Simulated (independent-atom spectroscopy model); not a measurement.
**Photoelectron survey of SrSb₂Pd₂**

Material: SrSb₂Pd₂, density 7.7 g/cm³ (from a DFT-relaxed cell). Simulated survey. Each area is atoms × Dirac-Hartree-Slater cross section × dipole angular factor (unpolarised light) × TPP-2M mean free path, with flat transmission and tabulated elemental binding energies, so there are no chemical shifts. The TPP-2M gap parameter is set to 0, which shortens the paths if the solid is an insulator. Listed are full shells bound by more than 14 eV, with kinetic energy above 150 eV and area above 1 % of the strongest (a doublet is listed only if both partners pass the cuts on binding and kinetic energy, and then whole if its stronger partner passes 1 %); Auger lines and the 2s levels of N, O and F are left out, and shallow levels are bands in real solids.

Conditions: photon energy 1486.7 eV, 90° between source and analyser.

Peaks as binding energy (eV) (assignment, relative intensity): 20.1 (Sr 4p3/2, 2.4), 21.6 (Sr 4p1/2, 1.2), 32.1 (Sb 4d5/2, 16.0), 33.3 (Sb 4d3/2, 11.2), 38.9 (Sr 4s, 1.4), 50.9 (Pd 4p3/2, 11.5), 55.7 (Pd 4p1/2, 5.9), 87.1 (Pd 4s, 5.7), 95.6 (Sb 4p, 25.9), 134.2 (Sr 3d5/2, 11.8), 136.0 (Sr 3d3/2, 8.2), 153.2 (Sb 4s, 7.8), 270.0 (Sr 3p3/2, 17.7), 280.3 (Sr 3p1/2, 9.0), 335.2 (Pd 3d5/2, 67.1), 340.5 (Pd 3d3/2, 46.3), 358.7 (Sr 3s, 7.7), 528.2 (Sb 3d5/2, 100.0), 532.3 (Pd 3p3/2, 51.9), 537.5 (Sb 3d3/2, 68.7), 559.9 (Pd 3p1/2, 25.3), 671.6 (Pd 3s, 18.5), 766.4 (Sb 3p3/2, 53.2), 812.7 (Sb 3p1/2, 24.5), 940.0 (Sb 3s, 16.4).

Problem. How do the shares of the listed intensity compare with the atomic fractions?

Solution. Sb: 52.6 % of the intensity, 40.0 % of the atoms; Pd: 37.7 % of the intensity, 40.0 % of the atoms; Sr: 9.6 % of the intensity, 20.0 % of the atoms. Subshell cross sections and mean free paths differ from peak to peak.
